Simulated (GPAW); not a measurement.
InGaN2 in GPAW: convergence with basis set

Input of the first run (basis set lcao:sz(dzp)); the others differ in this setting and in those tied to it:

Contents of run.py:

```python
from ase.dft.bandgap import bandgap
from ase.io import read, write
from gpaw import GPAW

atoms = read('POSCAR')

calc = GPAW(mode='lcao',
            h=0.16,
            basis='sz(dzp)',
            xc='PBE',
            kpts={'size': (6, 6, 3), 'gamma': True},
            occupations={'name': 'fermi-dirac', 'width': 0.05},
            convergence={'density': 1e-05, 'energy': 1e-05},
            maxiter=100,
            txt='gpaw.txt')
atoms.calc = calc
energy = atoms.get_potential_energy()
forces = atoms.get_forces()
calc.write('gs.gpw')
write('result.traj', atoms)
print(f'Energy: {energy:.6f} eV')
print('Forces (eV/A):')
print(forces.round(4))
print('Fermi level:', round(calc.get_fermi_level(), 4), 'eV')
print(f'Gap: {bandgap(calc)[0]:.4f} eV, direct: {bandgap(calc, direct=True)[0]:.4f} eV')
```

Contents of POSCAR:

```
InGaN2
1.0
    3.3992882054      0.0000000000      0.0000000000
   -1.6996441027      2.9438699407      0.0000000000
    0.0000000000      0.0000000000      5.5516130000
In Ga N
1 1 2
Direct
    0.0000000000      0.0000000000      0.9984020000
    0.6666666667      0.3333333333      0.4953560000
    0.0000000000      0.0000000000      0.6022240000
    0.6666666667      0.3333333333      0.1456170000
```

Potentials or basis: GPAW PAW data sets (gpaw-data 1.2.1), lcao:sz(dzp).

Launch:

```console
$ OMP_NUM_THREADS=1 python run.py
```

The cell comes from a database or a generator and needn't be the stable form of this composition.

Hardware: 1 thread of AMD EPYC 7B13 (Zen 3) (shared host).

The values tried are lcao:sz(dzp), lcao:szp(dzp), lcao:dz(dzp), lcao:dzp, fd, pw, loosest first. From which on does the gap on the mesh stay within 0.01 eV of the tightest run that finished?

From fd on.

```tsv
basis set	energy less the tightest run, at zero smearing (meV/atom)	gap on the mesh (eV)	SCF cycles	CPU time (s)	peak memory (GiB)
lcao:sz(dzp)	561.03	0.249	10	59	0.22
lcao:szp(dzp)	416.82	0.405	11	250	0.26
lcao:dz(dzp)	378.24	0.230	10	84	0.23
lcao:dzp	312.25	0.230	11	310	0.3
fd	-17.50	0.252	13	58	0.35
pw	0.00	0.245	11	19	0.19
```

Not settled before the last step: the energy (to 1 meV/atom). The tightest run that finished is the yardstick and may itself not be fully converged.

Caveat, for the tightest run too: the k mesh is coarse; spin-orbit coupling is left out, which moves the levels of the heavy elements.
